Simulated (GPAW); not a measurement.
# As (R-3m) in GPAW: a series of runs

One crystal, As, is run at these levels: LDA, PBEsol; tasks: single point, relaxation of cell and atoms.

All numbers are computed with GPAW 26.7.0; they aren't measurements. Logs are shortened: lines on timing, memory, paths and dates and some standing lists are left out, and cuts for length are marked. The log counts tension as positive stress, the text compression.

**1. The structure**

The structure is trigonal, space group R-3m (No. 166). Conventional cell: a = 3.762 Å, b = 3.762 Å, c = 10.542 Å, α = 90.00°, β = 90.00°, γ = 120.00°. As (site symmetry 3m) is surrounded by 3 As at 2.51 Å.

**2. Single point, LDA**

Input file run.py:

```python
from ase import Atoms
from ase.dft.bandgap import bandgap
from ase.io import write
from ase.units import GPa
from gpaw import GPAW, PW

atoms = Atoms(['As', 'As'],
              cell=[[1.8807968987, 1.0858785957, 3.5140619945],
                    [-1.8807968987, 1.0858785957, 3.5140619945],
                    [0.0, -2.1717571915, 3.5140619945]],
              scaled_positions=[[0.226, 0.226, 0.226],
                                [0.774, 0.774, 0.774]],
              pbc=True)

calc = GPAW(mode=PW(450),
            xc='LDA',
            kpts={'size': (7, 7, 7), 'gamma': True},
            occupations={'name': 'fermi-dirac', 'width': 0.05},
            nbands=13,
            maxiter=120,
            txt='gpaw.txt')
atoms.calc = calc
energy = atoms.get_potential_energy()
forces = atoms.get_forces()
stress = atoms.get_stress()
calc.write('gs.gpw')
write('result.traj', atoms)
print(f'Energy: {energy:.6f} eV')
print('Forces (eV/A):')
print(forces.round(4))
print('Stress (GPa):', (stress / GPa).round(3))
print('Fermi level:', round(calc.get_fermi_level(), 4), 'eV')
print(f'Gap: {bandgap(calc)[0]:.4f} eV, direct: {bandgap(calc, direct=True)[0]:.4f} eV')
```

Potentials or basis: the program's PAW data sets (release 1.2.1) made for this functional, pw.

Command:

```
$ OMP_NUM_THREADS=1 python run.py
```

gpaw.txt:

```text
__  _  _
 | _ |_)|_||  |
 |__||  | ||/\| - 26.7.0

Input parameters:
  mode=PW(ecut=450.00000000000006),
  kpts=MonkhorstPack(size=(7, 7, 7), gamma=True),
  maxiter=120,
  nbands=13,
  occupations=Occupations(name='fermi-dirac', width=0.05),
  xc=XC(name='LDA')

Diagonalizing LCAO Hamiltonian
Converting LCAO to pw mode

       As

       As

Atoms  # Å, Bohr magnetons
|   | symbol |         x |         y |        z |    initial magnetic moments |
|---|--------|-----------|-----------|----------|-----------------------------|
| 0 |     As | -0.000000 | -0.000000 | 2.382534 | ( 0.0000,  0.0000,  0.0000) |
| 1 |     As |  0.000000 | -0.000000 | 8.159652 | ( 0.0000,  0.0000,  0.0000) |

Unit cell  # Å
| periodic |         x |         y |        z |  lengths |    angles |
|----------|-----------|-----------|----------|----------|-----------|
|      yes |  1.880797 |  1.085879 | 3.514062 | 4.131000 | 54.167000 |
|      yes | -1.880797 |  1.085879 | 3.514062 | 4.131000 | 54.167000 |
|      yes |  0.000000 | -2.171757 | 3.514062 | 4.131000 | 54.167000 |

Number of symmetries: 12
Symmetry operations  # r_c * U_cc + t_c -> r_c
|    | kind |            matrix            |
|----|------|------------------------------|
|  0 |  E   |  1, 0, 0,  0, 1, 0,  0, 0, 1 |
|  1 |  σ   |  1, 0, 0,  0, 0, 1,  0, 1, 0 |
|  2 |  σ   |  0, 1, 0,  1, 0, 0,  0, 0, 1 |
|  3 |  C3  |  0, 1, 0,  0, 0, 1,  1, 0, 0 |
|  4 |  C3  |  0, 0, 1,  1, 0, 0,  0, 1, 0 |
|  5 |  σ   |  0, 0, 1,  0, 1, 0,  1, 0, 0 |
|  6 |  C2  |  0, 0,-1,  0,-1, 0, -1, 0, 0 |
|  7 |  S6  |  0, 0,-1, -1, 0, 0,  0,-1, 0 |
|  8 |  S6  |  0,-1, 0,  0, 0,-1, -1, 0, 0 |
|  9 |  C2  |  0,-1, 0, -1, 0, 0,  0, 0,-1 |
| 10 |  C2  | -1, 0, 0,  0, 0,-1,  0,-1, 0 |
| 11 |  i   | -1, 0, 0,  0,-1, 0,  0, 0,-1 |

BZ-sampling:
  Number of BZ points: 343
  Number of IBZ points: 44

  Monkhorst-Pack size: [7, 7, 7]
  Monkhorst-Pack shift: [0, 0, 0]

K-points  # in reciprocal-cell coordinates
|     |                                coordinates |     weight |
|-----|--------------------------------------------|------------|
|   0 | (  0.00000000,   0.00000000,   0.00000000) | 0.00291545 |
|   1 | (  0.14285714,   0.00000000,  -0.14285714) | 0.01749271 |
|   2 | (  0.14285714,   0.00000000,   0.00000000) | 0.01749271 |
|   3 | (  0.14285714,   0.14285714,  -0.14285714) | 0.01749271 |
|   4 | (  0.14285714,   0.14285714,   0.00000000) | 0.01749271 |
|   5 | (  0.14285714,   0.14285714,   0.14285714) | 0.00583090 |
|   6 | (  0.28571429,  -0.14285714,  -0.14285714) | 0.01749271 |
|   7 | (  0.28571429,   0.00000000,  -0.28571429) | 0.01749271 |
|   8 | (  0.28571429,   0.00000000,  -0.14285714) | 0.03498542 |
|   9 | (  0.28571429,   0.00000000,   0.00000000) | 0.01749271 |
| ... |                                            |            |
|  43 | (  0.42857143,   0.42857143,   0.42857143) | 0.00583090 |

Plane wave coefficients: 961
Cutoff: 450.00000000000006 eV

Spin-components: 1 (collinear spins)
Bands:           13
Projectors:      10
Spin-degeneracy: 2
Datatype:        complex128

Parallelization:
  kpt:    1
  domain: 1
  band:   1

Density:
  Valence electrons: 10.0
  Components: 1
  Grid points: [21 21 21]
  Charge: 0.0  # |e|

Potential:
  Grid points: [21 21 21]

species:
  As:
    name:    Arsenic
    Z:       33.0
    valence: 5
    core:    28
    charge:  0.0  # [|e|]
    compensation charges:
      type: gauss
      rc: 0.33  # [Å]
      lmax: 2
    cutoffs:
      filter: 1.87  # [Å]
      core: 2.96  # [Å]
    projectors
    | kind |    occ | energy [eV] | rcut [Å] |
    |------|--------|-------------|----------|
    |   4s |  2.000 |     -14.691 |    1.058 |
    |   4p |  3.000 |      -5.342 |    1.058 |
    |    s |        |      12.520 |    1.058 |
    |    p |        |      21.869 |    1.058 |
    |    d |        |       0.000 |    1.058 |

    Using partial waves for As as LCAO basis

Reference energy: -122839.815648  # eV

eigensolver:
  PPCG
  Converge bands: occupied
  niter=2

density mixing:
  MSR1-Mixer
  Pratt-step length: 0.05
  Maximum mixing coefficient: 0.75
  Old densities: 10
  SVD Regularization: 0.005
  Good broyden scale: 1.0
  Trust region scale: 1.0
  Backstep threshold: 4.0
  History deletion threshold: 6.0
  Fourier metric: weight=20.0, sigma=0.015

occupation numbers:
  Fermi-Dirac:
    width: 0.0500  # eV

poisson solver:
  ecut: 3600.0000000000005  # eV

xc functional:
  name: None

convergence criteria:
- Maximum [total energy] change in last 3 cyles: 0.0005 eV / valence electron
- Maximum integral of absolute [dens]ity change: 0.0001 electrons / valence electron
- Maximum integral of absolute [eigenst]ate change: 4e-08 eV^2 / valence electron
maximum number of iterations: 120

SCF iterations
|iter     | |      energy | eigst |  dens |
|---------|-|-------------|-------|-------|
|iter:   1| |  -10.816054 | -0.72 |       |
|iter:   2| |  -10.813594 | -3.01 | -1.17 |
|iter:   3| |  -10.782677 | -3.35 | -1.20 |
|iter:   4| |  -10.780631 | -4.28 | -1.79 |
|iter:   5| |  -10.780618c| -6.12 | -2.85 |
|iter:   6| |  -10.780619c| -7.66c| -3.46 |
|iter:   7| |  -10.780619c| -7.60c| -4.08c|

Converged in 7 steps
Energy contributions relative to reference atoms: (reference = -122839.815648)

Energy contributions:
  Kinetic:          18.689215
  Coulomb:         -18.224004
  Zero:             -0.014370
  External:          0.000000
  Xc:              -11.230224
  Entropy:          -0.002471
  Spinorbit:         0.000000
  ----------------------------
  Free energy:     -10.781854
  Extrapolated:    -10.780619

dipole moment: (-0.000000, 0.000000, -0.000025)  # |e|*Ang

Fermi level: 6.666
Eigenvalues  # (at kpt = [0.000, 0.000, 0.000])
| band index |      eig [eV] | occ [0-2] |
|------------|---------------|-----------|
|          0 |        -8.395 |     2.000 |
|          1 |         0.787 |     2.000 |
|          2 |         4.221 |     2.000 |
|          3 |         4.669 |     2.000 |
|          4 |         4.669 |     2.000 |
|          5 |         8.267 |     0.000 |
|          6 |         9.580 |     0.000 |
|          7 |         9.580 |     0.000 |
|          8 |        13.632 |     0.000 |
|          9 |        13.632 |     0.000 |
|         10 |        14.112 |     0.000 |
|         11 |        15.575 |     0.000 |
|         12 |        15.600 |     0.000 |

No gap
No difference between direct/indirect transitions

Forces  # eV/Ang
|        x |        y |        z |
|----------|----------|----------|
|  0.00000 | -0.00000 |  0.27789 |  # As   0
| -0.00000 |  0.00000 | -0.27789 |  # As   1

Stress tensor  # eV/Ang^3
|        x |         y |        z |
|----------|-----------|----------|
| 0.005999 | -0.000000 | 0.000000 |
| 0.000000 |  0.005999 | 0.000000 |
| 0.000000 |  0.000000 | 0.011171 |

# Writing to gs.gpw (mode='')
```

stdout:

```text
Energy: -10.780619 eV
Forces (eV/A):
[[ 0.     -0.      0.2779]
 [-0.      0.     -0.2779]]
Stress (GPa): [ 0.961  0.961  1.79   0.     0.    -0.   ]
Fermi level: 6.6658 eV
Gap: 0.0000 eV, direct: 0.0000 eV
```

Run time: 11 s. Hardware: 1 thread of Arm Neoverse V1, shared host; peak memory 0.14 GiB.

What came out:

```
Free energy            : -10.7819 eV
Pressure               : -1.2 GPa
Largest force          : 0.278 eV/Å
Band gap on the k mesh : none (metal or under the smearing width)
```

Forces on the atoms (eV/Å):
```
As   0.000  0.000  0.278
As   0.000  0.000 -0.278
```

Caveat: the cutoff is short for stress and forces, so pressures can be off by a GPa or more.

**3. Relaxation of cell and atoms, PBEsol**

Input file run.py:

```python
from ase import Atoms
from ase.filters import FrechetCellFilter
from ase.io import write
from ase.optimize import BFGS
from gpaw import GPAW, PW, setup_paths

setup_paths.insert(0, '.')

atoms = Atoms(['As', 'As'],
              cell=[[1.8807968987, 1.0858785957, 3.5140619945],
                    [-1.8807968987, 1.0858785957, 3.5140619945],
                    [0.0, -2.1717571915, 3.5140619945]],
              scaled_positions=[[0.226, 0.226, 0.226],
                                [0.774, 0.774, 0.774]],
              pbc=True)

calc = GPAW(mode=PW(600),
            xc='PBEsol',
            kpts={'size': (7, 7, 7), 'gamma': True},
            occupations={'name': 'fermi-dirac', 'width': 0.05},
            nbands=13,
            convergence={'density': 1e-05, 'forces': 0.0001},
            maxiter=150,
            txt='gpaw.txt')
atoms.calc = calc
opt = BFGS(FrechetCellFilter(atoms), trajectory='relax.traj', logfile='-')
done = opt.run(fmax=0.02, steps=60)
calc.write('gs.gpw')
write('result.traj', atoms)
print('Converged:', done)
print('Cell:', atoms.cell.cellpar().round(4))
print('Volume:', round(atoms.get_volume(), 4))
print(atoms.get_scaled_positions().round(5))
```

Potentials or basis: PAW data sets generated in the run's folder for this functional, pw.

Command:

```
$ gpaw-setup -f PBEsol As
$ OMP_NUM_THREADS=1 python run.py
```

Wall time 2.2 min (1 thread of Arm Neoverse V2, shared host); peak memory 0.28 GiB.

It converged, with:

```yaml
Free_energy: -10.2310 eV
Relaxed_volume: 20.85 Å³/atom
Relaxed_cell: a = 4.001 Å, b = 4.001 Å, c = 4.001 Å, α = 56.57°, β = 56.57°, γ = 56.57°
Space_group_after_relaxing_to_0.05_Å: R-3m (No. 166)
Energy_gained_by_relaxing: 11.7 meV/atom
Ionic_steps: 11
Pressure_after_relaxing: 0.0 GPa
Largest_force_after_relaxing: 0.011 eV/Å
Band_gap_on_the_k_mesh: 0.34 eV, indirect (least direct gap 0.77 eV)
```

Forces in eV/Å, atoms in the order of the input:
```
As   0.000  0.000  0.011
As   0.000  0.000 -0.011
```

Step by step:
```
step  energy change (eV)  largest force (eV/Å)  pressure (GPa)  volume (Å³)
   1              0.0000                0.3870            0.41        43.06
   2             -0.0039                0.2810            0.01        43.11
   3             -0.0095                0.0160           -0.85        43.13
   4             -0.0107                0.0306           -0.90        43.02
   5             -0.0161                0.1540           -0.59        42.30
   6             -0.0190                0.1614            0.01        41.70
   7             -0.0208                0.0982            0.43        41.46
   8             -0.0221                0.0003            0.63        41.44
   9             -0.0227                0.0306            0.51        41.52
  10             -0.0232                0.0313            0.20        41.65
  11             -0.0233                0.0112            0.04        41.70
```

Final structure:
```
CELL_PARAMETERS angstrom
1.89594 1.09462 3.34896
-1.89594 1.09462 3.34896
0.00000 -2.18924 3.34896
ATOMIC_POSITIONS crystal
As 0.23017 0.23017 0.23017
As 0.76983 0.76983 0.76983
```

Levels at points of the mesh, in eV from the valence-band top:
```tsv
k point	band 3	band 4	band 5	band 6	band 7	band 8
(0.00, 0.00, 0.00)	-2.08	-1.87	-1.87	2.34	3.38	3.38
```

Caveat: the real-space grid changes only in steps as the cell moves; an odd mesh through Γ misses points on the zone boundary, where band edges often lie.

**4. Relaxation of cell and atoms, PBEsol, target pressure 2 GPa, at which the enthalpy is minimised**

run.py, as its differences from that of step 3:

```diff
@@ -4,2 +4,3 @@
 from ase.optimize import BFGS
+from ase.units import GPa
 from gpaw import GPAW, PW, setup_paths
@@ -25,3 +26,3 @@
 atoms.calc = calc
-opt = BFGS(FrechetCellFilter(atoms), trajectory='relax.traj', logfile='-')
+opt = BFGS(FrechetCellFilter(atoms, scalar_pressure=2 * GPa), trajectory='relax.traj', logfile='-')
 done = opt.run(fmax=0.02, steps=60)
```

Command:

```
$ gpaw-setup -f PBEsol As
$ OMP_NUM_THREADS=1 python run.py
```

It took 2 min on 1 thread of Arm Neoverse V2, shared host; peak memory 0.26 GiB.

Results (log left out):

- Free energy: -10.2234 eV
- Relaxed volume: 20.22 Å³/atom
- Relaxed cell: a = 3.942 Å, b = 3.942 Å, c = 3.942 Å, α = 57.13°, β = 57.13°, γ = 57.13°
- Space group after relaxing (to 0.05 Å): R-3m (No. 166)
- Energy change on relaxing (the enthalpy is what falls): -7.9 meV/atom
- Ionic steps: 10
- Pressure after relaxing: 2.0 GPa
- Largest force after relaxing: 0.004 eV/Å
- Band gap on the k mesh: 0.39 eV, indirect (least direct gap 0.76 eV)

Forces on the atoms (eV/Å):
```
As   0.000  0.000  0.004
As   0.000  0.000 -0.004
```

Step by step:
```
step  energy change (eV)  largest force (eV/Å)  pressure (GPa)  volume (Å³)
   1              0.0000                0.3870            0.41        43.06
   2             -0.0036                0.3206            0.48        42.86
   3             -0.0071                0.0736            1.51        41.29
   4             -0.0058                0.0935            1.84        40.98
   5             -0.0017                0.0981            3.02        40.08
   6             -0.0041                0.0418            3.25        39.93
   7             -0.0117                0.0736            2.75        40.18
   8             -0.0140                0.0634            2.41        40.33
   9             -0.0159                0.0216            2.03        40.45
  10             -0.0158                0.0038            1.99        40.44
```

Final structure:
```yaml
crystal:
  lattice:
    - [1.88476, 1.08817, 3.28632]
    - [-1.88476, 1.08817, 3.28632]
    - [0.00000, -2.17633, 3.28632]
  atoms:
    - { symbol: As, position: [0.23154, 0.23154, 0.23154] }
    - { symbol: As, position: [0.76846, 0.76846, 0.76846] }
```

Levels at points of the mesh, in eV from the valence-band top:
```csv
k point,band 1,band 2,band 3,band 4,band 5,band 6,band 7,band 8,band 9
"(0.00, 0.00, 0.00)",-15.10,-5.08,-2.06,-1.89,-1.89,2.57,3.54,3.54,6.60
```

Caveat: the real-space grid changes only in steps as the cell moves; an odd mesh through Γ misses points on the zone boundary, where band edges often lie.

**5. Summary**

| task | level | potentials or basis | cell | cutoff (eV) | maxiter | convergence | optimizer | fmax | max steps | gap on the mesh (eV) | pressure (GPa) | largest force (eV/Å) |
| --- | --- | --- | --- | --- | --- | --- | --- | --- | --- | --- | --- | --- |
| single point | LDA | the program's PAW data sets (release 1.2.1) made for this functional, pw | as given | 450 | 120 | default | - | - | - | none | -1.2 | 0.28 |
| relaxation of cell and atoms | PBEsol | PAW data sets generated in the run's folder for this functional, pw | relaxed | 600 | 150 | density=1e-05 forces=0.0001 | BFGS | 0.02 eV/Å | 60 | 0.34 | 0.0 | 0.01 |
| relaxation of cell and atoms | PBEsol | PAW data sets generated in the run's folder for this functional, pw | relaxed to 2 GPa | 600 | 150 | density=1e-05 forces=0.0001 | BFGS | 0.02 eV/Å | 60 | 0.39 | 2.0 | - |

Alike in all rows: no spin polarisation; k mesh 7 × 7 × 7; smearing fermi-dirac 0.05 eV.

Caveats: the real-space grid changes only in steps as the cell moves (some runs); an odd mesh through Γ misses points on the zone boundary, where band edges often lie (some runs); the cutoff is short for stress and forces, so pressures can be off by a GPa or more (some runs).

Absolute energies hang on the potentials; compare differences alone.
